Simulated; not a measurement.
A run on FeCo$_{3}$ that went wrong

Someone meant to compute FeCo$_{3}$ with r2SCAN, plane waves and PAW and wrote this input.

```yaml
crystal:
  lattice:
    - [3.53570262, 0.0, 0.0]
    - [0.0, 3.53570262, 0.0]
    - [0.0, 0.0, 3.53570262]
  atoms:
    - { symbol: Fe, position: [0.0, 0.0, 0.0], spin: 3.21 }
    - { symbol: Co, position: [0.5, 0.5, 0.0], spin: 2.09 }
    - { symbol: Co, position: [0.5, 0.0, 0.5], spin: 2.09 }
    - { symbol: Co, position: [0.0, 0.5, 0.5], spin: 2.09 }
basis:
  ecutwfc: 500
kpoints:
  mp_grid: { grid: [12, 12, 12] }
hamiltonian:
  xc: r2scan
scf:
  occupations: { method: gaussian, width: 0.1 }
  max_iter: 2
  convergence: { accept_max_iter: true }
  initial_density: { chi_scale: 0, normalization: atom }
output:
  forces: true
  stress: true
  eigenvalues: true
  populations: true
magnetization:
  spin_polarized: true
```

Command:

```bash
dft run input.yaml --threads 1 --pin off --max-ram 2560MiB --backend cpu --events-out ev --progress --plain --runs-dir out
```

The program printed (HF is the Harris–Foulkes energy, dr2 the density residual in eV):

```text
Crystal: 4 atoms, lattice volume = 44.201 Å³
Basis set: ecut = 500 eV, 1141 PW (Γ), exchange–correlation on 108×108×108 points (64 copies of the dense FFT grid, shifted against one another)
Bands: 46, of which v1, the nominal top of the filled ones, is band 34 counted from 1 (33 counted from 0)
Symmetry: 48 space group operations
Space group: Pm-3m (ITA 221), of the structure as read, at distance tolerance 3.5e-5 Å
k-points: 84 of 1728
PAW frozen core: Fe, regenerated for the run's functional (the file was generated under x = pbe(κ = 0.804, μ = 0.2195), c = pbe(β = 0.0667))
PAW frozen core: Co, regenerated for the run's functional (the file was generated under x = pbe(κ = 0.804, μ = 0.2195), c = pbe(β = 0.0667))
Initial density: superposition of atomic densities
Starting moments: Σ|m| = 9.48 μB on 4 of 4 sites
SCF iter   1: HF=-19879.019933 eV  Δρ=1.00e-1 (↑3.05e-2 ↓1.00e-1) dr2=4.34e0  dr2_τ=3.19e-2  dr2_m=6.07e-1  M=8.752 μB ∫|m|=9.183 μB
spin=Collinear: Kerker preconditioning applied to the charge; magnetization (m = ρ↑ − ρ↓) channel mixes plain (no charge-response kernel on spin).
SCF iter   2: F=-19878.375989 eV  HF=-19880.547808 eV  Δρ=7.34e-2 (↑1.99e-2 ↓7.34e-2) dr2=2.43e0  dr2_τ=2.65e-2  dr2_m=3.77e-1  M=7.931 μB ∫|m|=8.808 μB
stopped at the declared iteration budget: scf.max_iter = 2 spent with dr2 = 2.4e0 eV against the standard gate 1.0e-7 eV (scf.convergence.accept_max_iter; the run is reported unconverged — every observable carries the unconverged density's error)
SCF 1 stopped at its iteration budget after 2 iterations (unconverged): F = -19878.375989 eV  dr2 = 2.43e0
SCF stopped at the declared iteration budget after 2 iterations (unconverged)
the last check of whether an eigenvalue changes by more than its tolerance under the output density was not made (not_closed_by_the_thresholds)
Magnetization: 7.9310 μB (37.4655 up, 29.5345 down)
Absolute magnetization: 8.8125 μB (∫|ρ↑−ρ↓|, with the PAW one-centre terms)
Per-site moments (μB) at R_I (Å): [(3.0608, 1.0312), (1.7463, 1.0312), (1.7463, 1.0312), (1.7463, 1.0312)]
Free energy (F): -19878.375989 eV
E sigma→0 (E₀):  -19878.366500 eV
Entropy (-TS):   -0.018977 eV (-4.744 meV/atom)
Fermi energy:    18.332869 eV
--- Forces (eV/Å), atoms counted from 1 ---
  atom   1  Fe    -0.00000000    -0.00000000     0.00000000
  atom   2  Co    -0.00000000     0.00000000    -0.00000000
  atom   3  Co    -0.00000000     0.00000000     0.00000000
  atom   4  Co    -0.00000000     0.00000000     0.00000000
--- Stress (GPa, compression-positive) ---
        5.065780      -0.000000       0.000000
       -0.000000       5.065780       0.000000
        0.000000       0.000000       5.065780
  P = ⅓ Tr σ = 5.0658 GPa (50.658 kbar)
```

Task: Which fault does the input hold?
A. A relaxation cut at too few steps
B. A functional's name that the program doesn't know
C. Lattice vectors in bohr read as angstrom
D. An unconverged density accepted at the iteration limit
E. A key that the program doesn't know

Result: D. The numbers come from a density that isn't self-consistent. The cure is a higher limit and no acceptance.

Mended input, as a difference (which also takes the starting density and starting moments of the reference run):

```diff
 crystal:
   atoms:
-    - { symbol: Fe, position: [0.0, 0.0, 0.0], spin: 3.21 }
+    - { symbol: Fe, position: [0.0, 0.0, 0.0], spin: 3.22 }
 scf:
-  max_iter: 2
-  convergence: { accept_max_iter: true }
-  initial_density: { chi_scale: 0, normalization: atom }
```

The mended run converges, with no gap, a pressure of 0.24 GPa.

Time of the mended run: 2 min on 1 thread of Arm Neoverse V1, on a shared host, peak memory 0.7 GiB.